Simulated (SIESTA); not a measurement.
Set up this calculation in SIESTA 5.4.2, as the native input.

* Task: band structure
* Functional: PBEsol
* Potentials or basis: PseudoDojo 0.4 standard (PBEsol files)
* Basis: TZP (energy shift 0.003 Ry; two zetas on semicore shells)
* Grid cutoff: 800 Ry
* Energy shift: 0.003 Ry
* k mesh: 10 × 10 × 5
* Occupations: fermi-dirac, width 0.05 eV
* Spin: no spin polarisation

CuO (Tenorite):

```xyz
4
Lattice="2.3447 -1.7134 0.0000 2.3447 1.7134 0.0000 -0.8606 0.0000 5.0594" Properties=species:S:1:pos:R:3 pbc="T T T"
Cu    0.7420   -0.8457    2.5297
Cu    1.1723    0.8457    0.0000
O     1.6421    0.2841    3.8133
O     2.0724   -0.2841    1.2836
```

The input as run:

CuO.fdf

```
SystemName                      Tenorite
SystemLabel                     CuO
NumberOfSpecies                 2
NumberOfAtoms                   4
%block ChemicalSpeciesLabel
  1  29 Cu
  2   8 O
%endblock ChemicalSpeciesLabel

LatticeConstant                 1.0 Ang
%block LatticeVectors
     2.3446500000    -1.7134000000     0.0000000000
     2.3446500000     1.7134000000     0.0000000000
    -0.8605543552     0.0000000000     5.0594363927
%endblock LatticeVectors
AtomicCoordinatesFormat         Fractional
%block AtomicCoordinatesAndAtomicSpecies
     0.4968000000     0.0032000000     0.5000000000  1  Cu
     0.0032000000     0.4968000000     0.0000000000  1  Cu
     0.4056000000     0.5714000000     0.7537000000  2  O
     0.5714000000     0.4056000000     0.2537000000  2  O
%endblock AtomicCoordinatesAndAtomicSpecies

%block kgrid.MonkhorstPack
   10   0   0  0.0
    0  10   0  0.0
    0   0   5  0.0
%endblock kgrid.MonkhorstPack
XC.Functional                   GGA
XC.Authors                      PBEsol
PAO.BasisSize                   TZP
PAO.EnergyShift                 0.003 Ry
Mesh.Cutoff                     800 Ry
OccupationFunction              FD
ElectronicTemperature           0.05 eV
MaxSCFIterations                120
SCF.MustConverge                false
SCF.Mixer.Method                Pulay
SCF.Mixer.Weight                0.25
SCF.Mixer.History               8
SCF.DM.Tolerance                5.0e-05
SCF.H.Tolerance                 1.0e-03 eV
WriteForces                     true
Charge.Mulliken                 end
BandLinesScale                  ReciprocalLatticeVectors
%block BandLines
    1    0.000000   0.000000   0.000000  \Gamma
   12   -0.500000  -0.500000   0.000000  Y
    4   -0.524946  -0.524946   0.325642  F
    2   -0.500000  -0.500000   0.500000  L
    4   -0.633678  -0.366322   0.500000  I
    1   -0.366322   0.366322   0.500000  I1
   12    0.000000   0.000000   0.500000  Z
   11   -0.475054  -0.475054   0.674358  F1
    1   -0.500000  -0.500000   0.000000  Y
    4   -0.612631  -0.387369   0.000000  X1
    1   -0.387369   0.387369   0.000000  X
   13    0.000000   0.000000   0.000000  \Gamma
   10   -0.500000   0.000000   0.000000  N
    1   -0.500000   0.000000   0.500000  M
   11    0.000000   0.000000   0.000000  \Gamma
%endblock BandLines
%block PAO.Basis
  Cu 5
  n=3 0 2
    2.374 0.000
  n=4 0 3
    7.224 0.000 0.000
  n=3 1 2
    2.662 0.000
  n=4 1 1
    7.224
  n=3 2 3
    4.908 0.000 0.000
%endblock PAO.Basis
```

Potentials or basis: PseudoDojo 0.4 standard (PBEsol files), TZP (energy shift 0.003 Ry; two zetas on semicore shells).

The run is started by

```console
$ siesta < CuO.fdf > CuO.out 2>&1
```

It gave:

* Pressure: -2.4 GPa
* Largest force: 0.775 eV/Å
* Band gap on the k mesh: none (metal or under the smearing width)

Caveat: short orbitals over semicore shells can move pressures by several GPa; the basis of atomic orbitals isn't converged, which shifts pressures, moduli and gaps; the run has no spin polarisation; semilocal functionals often make such compounds metallic where correlation or magnetic order opens a gap, which also shifts bond lengths.

Wall time 2.4 min on 1 thread of AMD EPYC 7R43 64-Core Processor (Zen 3) (shared host), peak memory 0.34 GiB.
